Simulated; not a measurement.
Does CsCdCl3 in Pm-3m form from CdCl2 and CsCl?

Plane-wave DFT with scalar-relativistic PAW potentials, cutoff 500 eV, Γ-centred meshes chosen by cell and gap, Gaussian smearing with energies taken to zero width. Every cell was relaxed (cell and atoms) in a run of its own, within the symmetry of its start. Functional: r2SCAN.

The ternary relaxed to Pm-3m, 5 atoms in the computed cell, a = 5.257 Å; sites (symmetry × multiplicity) Cs m-3m × 1, Cd m-3m × 1, Cl 4/mm.m × 3.

Total energies hold large constants for each element; a whole number of eV per atom of each element is taken off below, which cancels in a balanced reaction.

```csv
compound,lowest structure computed,structures tried,V (Å³/atom),gap on mesh (eV),"E (eV per formula unit, common shift removed)"
CsCdCl3,Pm-3m,1,29.06,2.48,-7.6348
CdCl2,R-3m,2,26.10,4.22,-3.3495
CsCl,Pm-3m,3,35.48,5.91,-3.9386
```

Problem. Balance the reaction and work out its energy at 0 K.

Solution. The balance is CdCl2 + CsCl → CsCdCl3. ΔE = -0.347 eV per formula unit, -69 meV/atom, and the volume changes by -2.7 %. The ternary lies below these binaries, so it can form from them; whether it is stable also hangs on other ternaries and on other oxidation states, which this balance leaves out. Against the elements it is bound by 1.80 eV/atom, 26 times the size of this reaction energy: most of the binding is already in the binaries, and stability is decided by the small rest. A lower form of a binary that wasn't tried would raise the value, and a lower form of the ternary would lower it.

Spin-orbit coupling is left out, which matters for the bands of heavy elements. The gap is read on a mesh, which can miss the band edges, so it can be too wide. Each cell of CdCl2 holds layers, and r2SCAN describes their binding at middle range but leaves out its long-range dispersion part.

Run times: 6 timed runs behind this needed 11 to 57 s of wall time each (median 27 s), on one thread of various Arm Neoverse and Intel Xeon processors (where recorded). Launch command of the longest: `dft run input.yaml --threads 1 --pin off --max-ram 2560MiB --backend cpu --events-out ev --progress --plain --runs-dir out`. Some hosts were shared, so the times are rough. The program was a development build.
